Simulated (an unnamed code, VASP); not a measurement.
# Cross-check of InGaP2 (Ga0.5In0.5P, ordered zincblende-derived alloy) between VASP and the unnamed code, part 3 of 3

Aim: how closely do two programs agree when they are given the same cell, functional and k mesh? The cell is invented: As first built, before any earlier steps moved the atoms or strained the cell (in the runner's words): 1x2x2 conventional cells of the GaP type (32 atoms: 16 P, 8 Ga, 8 In); Ga/In share their sites, the best of 600 random draws by like-pair counts in two shells; start lattice by linear mixing of the end members' cells; atoms moved at random by 0.02 A. It may not be a known or stable phase. Of the first pair: The structure shown is the end of the unnamed-code relaxation below.

VASP 6.6.1 and the unnamed code.

So far, gap on the k-mesh: step 4 (side by side, PBE) 1.58; step 7 (PBE with D3(BJ), cell volume -3.3 %, disp D3(BJ)) 1.65.

## Step 9: VASP: single point, PBEsol, start cell

Level of this step: PBEsol; plane waves and PAW (P, Ga_d, In_d); invented cell (VASP).

The same cell, functional, mesh and smearing now go to VASP, with its own data sets.

File INCAR:

```
SYSTEM = InGaP2
PREC = Accurate
ENCUT = 400
EDIFF = 1E-06
NELM = 120
ISMEAR = -1
SIGMA = 0.01
LREAL = Auto
ALGO = Normal
GGA = PS
NBANDS = 168
LORBIT = 11
LWAVE = .FALSE.
LCHARG = .FALSE.
ISIF = 2
ISYM = 0
LASPH = .TRUE.
GGA_COMPAT = .FALSE.
EFERMI = MIDGAP
KPAR = 4
```

File POSCAR:

```
InGaP2
1.0
    5.6557500000      0.0000000000      0.0000000000
    0.0000000000     11.3115000000      0.0000000000
    0.0000000000      0.0000000000     11.3115000000
P Ga In
16 8 8
Direct
    0.2405870132      0.1260663926      0.3745568669
    0.2446713522      0.3762277328      0.1249082792
    0.7604296512      0.1210714759      0.1235821951
    0.7501746011      0.3743181718      0.3761481678
    0.2531582902      0.1258542192      0.8751182425
    0.2475533749      0.3753171551      0.6265835654
    0.7504221368      0.1212924899      0.6279892145
    0.7482473589      0.3765636741      0.8741192592
    0.2538478540      0.6244264686      0.3776510631
    0.2546435044      0.8738717235      0.1198514786
    0.7512354683      0.6232595147      0.1267382752
    0.7513415551      0.8743491137      0.3733280290
    0.2470052601      0.6276002299      0.8767095434
    0.2492507625      0.8755779516      0.6266366088
    0.7493612695      0.6218096627      0.6279538523
    0.7488838792      0.8739336074      0.8750563586
    0.9966317465      0.9980904389      0.0004066658
    0.9975158025      0.2507713389      0.2507271361
    0.0070370862      0.2495513416      0.7501834416
    0.4981302215      0.0021305751      0.7508906865
    0.5014189100      0.2533704637      0.5005436945
    0.0010255050      0.4977058746      0.9969411661
    0.4982539893      0.5002077532      0.2481014896
    0.4966803695      0.7513680767      0.9990275383
    0.4980064536      0.9994342041      0.2481014896
    0.5031162976      0.2525659727      0.0018830394
    0.0055165097      0.9965521814      0.5016399240
    0.9996198559      0.7524819874      0.2488971401
    0.0029881094      0.5032135437      0.5011536931
    0.0006011581      0.7497856164      0.7510232949
    0.4995093489      0.4980329753      0.7512001061
    0.5061044070      0.7508111214      0.5020200681
```

File KPOINTS:

```
Points of the shifted mesh
12
Reciprocal
 0.0000000000  0.2500000000  0.2500000000 1
 0.0000000000  0.2500000000  0.7500000000 1
 0.0000000000  0.7500000000  0.2500000000 1
 0.0000000000  0.7500000000  0.7500000000 1
 0.3333333333  0.2500000000  0.2500000000 1
 0.3333333333  0.2500000000  0.7500000000 1
 0.3333333333  0.7500000000  0.2500000000 1
 0.3333333333  0.7500000000  0.7500000000 1
 0.6666666667  0.2500000000  0.2500000000 1
 0.6666666667  0.2500000000  0.7500000000 1
 0.6666666667  0.7500000000  0.2500000000 1
 0.6666666667  0.7500000000  0.7500000000 1
```

Potentials, in the order of the species: P, Ga_d and In_d (PBE family, release 64).

Launch:

```
$ mpirun -np 4 vasp_std
```

Numbers of over 12 decimals in the logs are rounded to 6 here.

Log:

```text
[banner, memory and clock lines left out]
running    4 mpi-ranks, on    1 nodes
[...]
|                                                                             |
|               ----> ADVICE to this user running VASP <----                  |
|                                                                             |
|     You enforced a specific xc type in the INCAR file but a different       |
|     [... a line on the potential file left out ...]
|     I HOPE YOU KNOW WHAT YOU ARE DOING!                                     |
|                                                                             |

 LDA part: xc-table for (Slater+PW92), standard interpolation
 POSCAR, INCAR and KPOINTS ok, starting setup
[...]
entering main loop
       N       E                     dE             d eps       ncg     rms          rms(c)
DAV:   1     0.327437981548E+04    0.32744E+04   -0.10213E+05  4136   0.193E+03
DAV:   2     0.613482274362E+03   -0.26609E+04   -0.25904E+04  4088   0.575E+02
DAV:   3    -0.626162850061E+02   -0.67610E+03   -0.63632E+03  4704   0.247E+02
DAV:   4    -0.149541193926E+03   -0.86925E+02   -0.84260E+02  5040   0.801E+01
[...]
DAV:  15    -0.150349188022E+03    0.11746E-04   -0.17023E-04  5704   0.156E-01    0.379E-02
DAV:  16    -0.150349201083E+03   -0.13061E-04   -0.18366E-04  5920   0.433E-02    0.409E-02
DAV:  17    -0.150349200930E+03    0.15227E-06   -0.86356E-06  4408   0.281E-02
   1 F= -.15034920E+03 E0= -.15034920E+03  d E =0.000000E+00
```

OUTCAR, selected parts (step 9):

```text
  Total        4.4901773      4.2788893      4.6700050     -0.0153158     -1.0548216     -0.9414954
  in kB        9.9413066      9.4735125     10.3394473     -0.0339094     -2.3353878     -2.0844822
  external PRESSURE =       9.9180888 kB  Pullay stress =       0.0000000 kB

 POSITION                                       TOTAL-FORCE (eV/Angst)
 -----------------------------------------------------------------------------------
      1.36070      1.42600      4.23680         0.588239      1.451123     -0.047139
      1.38380      4.25570      1.41290        -0.610195      0.633900      0.817802
      4.30080      1.36950      1.39790         0.988486      0.454045      0.131405
      4.24280      4.23410      4.25480        -0.742835     -0.486589     -0.833972
      1.43180      1.42360      9.89890        -0.866764     -0.794040     -0.529554
      1.40010      4.24540      7.08760         0.058425     -1.568575     -0.170438
      4.24420      1.37200      7.10350        -0.681868      1.099142      0.439038
      4.23190      4.25950      9.88760         1.935634     -0.354286      0.116017
      1.43570      7.06320      4.27180         0.725694     -0.321362     -1.191457
      1.44020      9.88480      1.35570        -0.296201      0.077003     -1.118825
      4.24880      7.05000      1.43360        -0.834180     -0.662093     -1.085632
      4.24940      9.89020      4.22290        -0.137424      0.259483      0.247331
      1.39700      7.09910      9.91690         0.343697     -0.447839      1.404491
      1.40970      9.90410      7.08820         1.175920      0.456133      0.865908
[...]
-----------------------------------------------------------------------------------
    total drift:                               -0.004570      0.000480     -0.008084

  FREE ENERGIE OF THE ION-ELECTRON SYSTEM (eV)
  ---------------------------------------------------
  free  energy   TOTEN  =      -150.3492009304 eV

  energy  without entropy=     -150.3492009304  energy(sigma->0) =     -150.34920093

[... 1 part as in an earlier step ...]

[... 2 further parts left out ...]
[key lines of the parts left out:]
E-fermi :   5.6676
```

The run ends at a pressure of 0.99 GPa, with forces up to 2.0 eV/Å.

## Step 10: Comparison

What differs besides the data sets and the points named for the pairs above, as far as they apply: the cutoff is 420 eV in the unnamed code and 400 eV in VASP (PREC = Accurate, projectors in real space); the unnamed code makes its cores anew for this functional, VASP keeps those of its PBE data sets. Total energies have different zeros and are not compared.

Forces on 10 of the 32 atoms, those with the largest forces and the largest differences (eV/Å; atoms numbered as in POSCAR):

```tsv
atom	unnamed code x, y, z	VASP x, y, z
P1	0.591, 1.449, -0.047	0.588, 1.451, -0.047
P3	0.984, 0.457, 0.133	0.988, 0.454, 0.131
P6	0.058, -1.568, -0.170	0.058, -1.569, -0.170
P8	1.936, -0.355, 0.115	1.936, -0.354, 0.116
P11	-0.834, -0.662, -1.087	-0.834, -0.662, -1.086
P13	0.345, -0.450, 1.403	0.344, -0.448, 1.404
P14	1.179, 0.454, 0.868	1.176, 0.456, 0.866
P16	-0.909, 0.914, 0.745	-0.910, 0.914, 0.746
Ga20	0.013, -0.131, 0.126	0.014, -0.126, 0.126
In29	-0.194, -0.447, -0.140	-0.192, -0.443, -0.142
```

The forces differ by 1.9 meV/Å r.m.s., which is 0.3 % of the r.m.s. force of 0.577 eV/Å (both taken over all components).

## Step 11: Results

```
difference in gap on the k mesh (single point, PBE, relaxed cell)             : 0.0039 eV
difference in gap on the k mesh (single point, PBE with D3(BJ), relaxed cell) : 0.0036 eV
r.m.s. force difference (single point, PBEsol, start cell)                    : 0.33 % of the r.m.s. force
```

What this shows: The r.m.s. force difference is 0.33 % of the r.m.s. force (single point, PBEsol, start cell), within the 3 % picked in this series as the mark of a large difference. 2 further pairs of this series are not shown here. How closely two codes agree says nothing of how well the functional describes the real material.

[Lines on the potential files, build, host, timing and source positions are cut from VASP's logs without a mark.]

[Logs are printed without paths, hosts, clocks, repeated set-up lines and the standing remarks that a program may print on its own settings, such as how far it seeks lower states.]

[Hosts, paths, dates, database ids (printed as entryN), source tags and the programs' standing remarks are cut or masked in the printed files.]

[VASP runs that did not converge can be left out without a line of their own.]
